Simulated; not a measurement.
Donors, acceptors and traps in AlP (P6_3mc)

Plane-wave DFT, PBE, scalar-relativistic PAW potentials, cutoff 420 eV, no spin-orbit coupling; collinear spin where a cell may carry moments. Host AlP (P6_3mc), Kohn–Sham gap 1.96 eV. Supercells of the given numbers of host atoms, atoms relaxed at the host's cell, one site and start each; cells this small leave errors of tenths of an eV. Charged cells carry image-charge and alignment terms; levels count from the valence band top.

| defect | host atoms | levels between neighbouring charges (eV) |
| --- | --- | --- |
| Sb on an Al site (b) | 36 | (+2/+1) 0.43, (+1/0) 1.00 |
| Sc on an Al site (b) | 36 | (+1/0) under the valence top, (0/-1) over the conduction bottom |
| Ga on an Al site (b) | 48 | (+1/0) under the valence top, (0/-1) over the conduction bottom |
| In on an Al site (b) | 48 | (+1/0) under the valence top, (0/-1) over the conduction bottom |
| Mg on an Al site (b) | 48 | (+1/0) under the valence top, (0/-1) 0.07 |
| Sb on a P site (b) | 48 | (+1/0) under the valence top, (0/-1) over the conduction bottom |
| Si on an Al site (b) | 48 | (+1/0) 1.79, (0/-1) over the conduction bottom |

**Question.** Which charge does each defect take with the Fermi level 0.1 eV inside either band edge, and what does it do to the carriers?

**Answer.** A charge q is lowest where E(q) + qE_F is least, so a level marks the Fermi energy at which two charges cost the same; where a level to a lower charge lies under the one before it, the charge between is skipped.
- Sb on an Al site (b): +2 near the valence top, 0 near the conduction bottom; deep donor (partly filled band).
- Sc on an Al site (b): 0 near the valence top, 0 near the conduction bottom; neutral across this gap.
- Ga on an Al site (b): 0 near the valence top, 0 near the conduction bottom; neutral across this gap.
- In on an Al site (b): 0 near the valence top, 0 near the conduction bottom; neutral across this gap.
- Mg on an Al site (b): -1 near the valence top, -1 near the conduction bottom; acceptor with its level within 0.2 eV of the valence band or below it (partly filled band).
- Sb on a P site (b): 0 near the valence top, 0 near the conduction bottom; neutral across this gap.
- Si on an Al site (b): +1 near the valence top, 0 near the conduction bottom; donor with its level within 0.2 eV of the conduction band or above it (partly filled band).

Where marked, a charge state leaves a partly filled band, of the host or of a defect level that is degenerate or spread by the small cell, so the level is doubtful. Only the charges computed compete, so others of either sign may be missing and a defect may be amphoteric. A level outside the gap means that the carrier costs less in a host band than on the defect. Shallow levels can't be resolved in cells this small, and a functional that widens the gap moves the band edges away from deep levels, so a level near an edge here may be deep in the real crystal.

Spin-orbit coupling, left out, matters for the members with heavy elements.

Cost: about 120 core-minutes for the runs cited, on Intel Xeon Platinum 8488C (Sapphire Rapids), Arm Neoverse V2, Arm Neoverse V1 and other processors (shared hosts).